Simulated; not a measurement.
Ca4As2O (I4/mmm) from a database of computed structures, relaxed with r2SCAN. Space group I4/mmm (No. 139), tetragonal; a = 4.534 Å, c = 15.391 Å in the conventional setting, 22.60 Å³ an atom. Ca is surrounded by 1 O at 2.64 Å and 5 As at 2.95–3.25 Å; Ca is surrounded by 2 O at 2.27 Å and 4 As at 3.10 Å; As is surrounded by 9 Ca at 2.95–3.25 Å; O is surrounded by 6 Ca at 2.27–2.64 Å.

```cif
data_structure
_symmetry_space_group_name_H-M 'I4/mmm'
_symmetry_Int_Tables_number 139
_cell_length_a 4.5340
_cell_length_b 4.5340
_cell_length_c 15.3912
_cell_angle_alpha 90.000
_cell_angle_beta 90.000
_cell_angle_gamma 90.000
_cell_volume 316.41
loop_
_atom_site_label
_atom_site_type_symbol
_atom_site_symmetry_multiplicity
_atom_site_Wyckoff_symbol
_atom_site_fract_x
_atom_site_fract_y
_atom_site_fract_z
_atom_site_occupancy
Ca1 Ca 4 e 0.50000 0.50000 0.17126 1
Ca2 Ca 4 c 0.50000 0.00000 0.00000 1
As1 As 4 e 0.50000 0.50000 0.36297 1
O1 O 2 b 0.50000 0.50000 0.00000 1
```

4 runs of the program on this cell differ in the functional (and in the settings that go with it). Levels are in eV from each run's valence top; v1 is the last filled band, c1 the first empty one.

Run A, mean stress 0.0 GPa (compression positive):
```
point     v2     v1    c1    c2
    Γ  -0.03   0.00  2.01  2.45
    X  -1.28  -0.92  2.21  2.56
    P  -1.26  -0.97  2.38  2.38
```

Run B, mean stress +0.3 GPa (compression positive):
```
point     v2     v1    c1    c2
    Γ  -0.02   0.00  2.40  2.83
    X  -1.40  -1.00  2.61  3.03
    P  -1.42  -1.04  2.80  2.80
```

Run C, mean stress +0.3 GPa (compression positive):
```
point     v2     v1    c1    c2
    Γ  -0.02   0.00  3.06  3.47
    X  -1.46  -1.04  3.27  3.70
    P  -1.48  -1.09  3.48  3.48
```

Run D, mean stress +1.0 GPa (compression positive):
```
point     v2     v1    c1    c2
    Γ  -0.02   0.00  1.61  2.03
    X  -1.26  -0.92  1.80  2.14
    P  -1.24  -0.97  1.96  1.96
```

Problem. Match the runs to PBE, r2SCAN, HSE06, PBE0.

Solution. A is r2SCAN, B is HSE06, C is PBE0, D is PBE. In order of the gap: PBE 1.19, r2SCAN 1.58, HSE06 1.95, PBE0 2.60 eV.

Spin-unpolarised throughout; all numbers are computed.

The runs are scalar-relativistic, without spin-orbit coupling.

The program warns that its thresholds are loose for a hybrid's stress.

Wall times with 7 atoms in the input: PBE band structure, 11 s; r2SCAN single point, 20 s; PBE relaxation, 27 s; r2SCAN relaxation, 62 s; HSE06 single point, 2.3 min; PBE0 single point, 2.7 min. They ran on 4 threads of Arm Neoverse V1. Launch command: `dft run input.yaml --threads 4 --pin off --max-ram 5529MiB --backend cpu --events-out ev --progress --plain --runs-dir out`. Each time covers all that its run computed. The hosts were shared, and the program was a development build.
